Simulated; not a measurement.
All numbers below come from DFT r2SCAN, scalar-relativistic, plane waves, PAW. Settings: cutoff 500 eV, Γ-centred meshes no coarser than 0.19 Å⁻¹ for metals and 0.3 Å⁻¹ for insulators (2π included), Gaussian smearing.

Temperature and zero-point effects are left out. The comparison covers the computed candidates alone. For metals, differences of a few meV/atom aren't resolved. No run is spin-polarised.

14 distinct structures were compared, and 2 of them are shown here.

(1) Order these relaxed structures of Cu by energy, lowest first, with the energy over the lowest of them.
A.

```xyz
1
Lattice="0.0000 1.7884 1.7884 1.7884 0.0000 1.7884 1.7884 1.7884 0.0000" Properties=species:S:1:pos:R:3 pbc="T T T"
Cu    0.0000    0.0000    0.0000
```

B.

```xyz
2
Lattice="2.5277 0.0000 0.0000 -1.2639 2.1891 0.0000 0.0000 0.0000 4.1384" Properties=species:S:1:pos:R:3 pbc="T T T"
Cu    0.0000    1.4594    1.0346
Cu    1.2639    0.7297    3.1038
```

Results:

(1) A (0 meV/atom), B (10 meV/atom).

Timing: 28 of the runs behind this (r2SCAN cell relaxation) took 3.1 s to 6.6 min of wall time each (median 48 s), on 1 to 8 threads of various AMD EPYC, Arm Neoverse and Intel Xeon processors (where recorded). Some hosts were shared, so the times are rough. The program was a development build.
